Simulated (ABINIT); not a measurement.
Wanted: the native input for an ABINIT 10.8.3 (patched build) run.

```yaml
Task: relaxation of cell and atoms
Functional: PBEsol
Potentials_or_basis: JTH PAW PBE v2.0
Cutoff: 599 eV
k_mesh: 5 × 5 × 4
Occupations: fermi-dirac, width 0.05 eV
Spin: no spin polarisation
Cell_freedom_optcell: 2
Cutoff_smearing_ecutsm_Ha: 0.5
Optimiser_ionmov: 2
Force_stop_Ha/bohr: 0.0002
Fine-grid_cutoff: 1197.3 eV
```

The system is TePd.

```
Te Pd
1.0
     4.15210    0.00000    0.00000
    -2.07605    3.59582    0.00000
     0.00000    0.00000    5.67190
Te Pd
2 2
Direct
  0.66667 0.33333 0.75000
  0.33333 0.66667 0.25000
  0.00000 0.00000 0.50000
  0.00000 0.00000 0.00000
```

The input as run:

run.abi

```
pp_dirpath "./"
pseudos "Te.GGA_PBE-JTH.xml, Pd.GGA_PBE-JTH.xml"

acell 3*1.0
rprim
     7.8463318421     0.0000000000     0.0000000000
    -3.9231659210     6.7951227018     0.0000000000
     0.0000000000     0.0000000000    10.7183376063
ntypat 2
znucl 52 46
natom 4
typat 1 1 2 2
xcart
     2.0760500002     1.1986080262     4.2539250000
    -0.0000000002     2.3972160529     1.4179750000
     0.0000000000     0.0000000000     2.8359500000
     0.0000000000     0.0000000000     0.0000000000 Angstrom
chkprim 0
chksymtnons 0
tolsym 1.0e-6

ecut 22.0
pawecutdg 44.0
pawxcdev 0
pawovlp -1

kptopt 1
ngkpt 5 5 4
nshiftk 1
shiftk 0.0 0.0 0.0

ixc -116133

nband 29
occopt 3
tsmear 0.05 eV

nstep 100
tolvrs 1.0e-9

iomode 3
prtwf 0
prtden 0
prteig 0
prtebands 0

ionmov 2
ntime 60
tolmxf 0.0002
optcell 2
dilatmx 1.08
ecutsm 0.5
```

Potentials or basis: JTH PAW PBE v2.0.

Command:

```bash
$ abinit run.abi > log 2>&1
```

Results of the run:

```json
{"Relaxed volume": "21.17 Å³/atom", "Relaxed cell": "a = 4.170 Å, b = 4.170 Å, c = 5.622 Å, α = 90.00°, β = 90.00°, γ = 120.00°", "Space group after relaxing (to 0.05 Å)": "P6_3/mmc (No. 194)", "Energy gained by relaxing": "0.6 meV/atom", "Ionic steps": "3", "Pressure after relaxing": "0.0 GPa", "Band gap on the k mesh": "none (metal or under the smearing width)", "Valence electrons inside the program's atomic spheres": "Te 3.07; Pd 16.96"}
```

Caveat: the PAW data sets were made with another functional, which shifts forces and pressure a little.

It took 2.7 min on 1 thread of Intel(R) Xeon(R) 6975P-C (Granite Rapids), on a shared host, peak memory 0.22 GiB.
